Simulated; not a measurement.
The system is CaMn2As2.

```xyz
5
Lattice="4.0003 0.0000 0.0000 -2.0002 3.4644 0.0000 0.0000 0.0000 6.9955" Properties=species:S:1:pos:R:3 pbc="T T T"
As    0.0000    2.3096    1.8951
As    2.0002    1.1548    5.1004
Mn    2.0002    1.1548    2.6872
Mn    0.0000    2.3096    4.3083
Ca    0.0000    0.0000    0.0000
```

The cell is a database's computed one.

| Quantity | Value |
| --- | --- |
| Program | unnamed code |
| Task | relaxation of cell and atoms |
| Functional | PBEsol |
| Potentials or basis | built-in PAW |
| Cutoff | 420 eV (not typed: the program's choice for these potentials) |
| k mesh | 8 × 8 × 4 |
| Occupations | fermi-dirac, width 0.05 eV |
| Spin | collinear spin, ferromagnetic start |
| Starting moments | [0.0, 0.0, 4.0, 4.0, 0.0] μB |

At the start: volume 19.39 Å³/atom.

Problem. How do energy, volume and symmetry change on relaxing?

Solution. It ends after 7 steps and the volume is 18.08 Å³/atom (-6.8 %); space group P-3m1 (No. 164, to 0.05 Å); moment 4.39 μB per cell.

Step by step:
```tsv
step	energy change (eV)	largest force (eV/Å)	volume (Å³)
1	0.0000	0.3049	96.95
2	-0.0903	0.3460	91.57
3	-0.1060	0.1774	89.97
4	-0.1091	0.0186	90.46
5	-0.1091	0.0147	90.40
6	-0.1092	0.0006	90.38
7	-0.1084	0.0007	90.38
```

Final structure:
```
CELL_PARAMETERS angstrom
3.88635 0.00000 0.00000
-1.94317 3.36568 0.00000
0.00000 0.00000 6.91001
ATOMIC_POSITIONS crystal
As 0.33333 0.66667 0.27146
As 0.66667 0.33333 0.72854
Mn 0.66667 0.33333 0.38739
Mn 0.33333 0.66667 0.61261
Ca 0.00000 0.00000 0.00000
```

Caveat: the plane-wave basis is chosen anew once the cell has moved, so the energies of steps on either side of that aren't comparable; only a ferromagnetic start was run, and an antiferromagnetic order may lie lower in energy; the PAW data sets come from PBE, with cores solved anew for the run's functional, which leaves a small shift of forces and pressure.

A run of the PBEsol cell relaxation behind this (5 atoms in its input) took 2.1 min of wall time on one thread of Intel Xeon at 2.3 GHz, with a peak memory of 0.6 GiB. The command was `dft run input.yaml --threads 1 --pin off --max-ram 3584MiB --backend cpu --events-out ev --progress --plain --runs-dir out`. The host was shared, and the program was a development build.
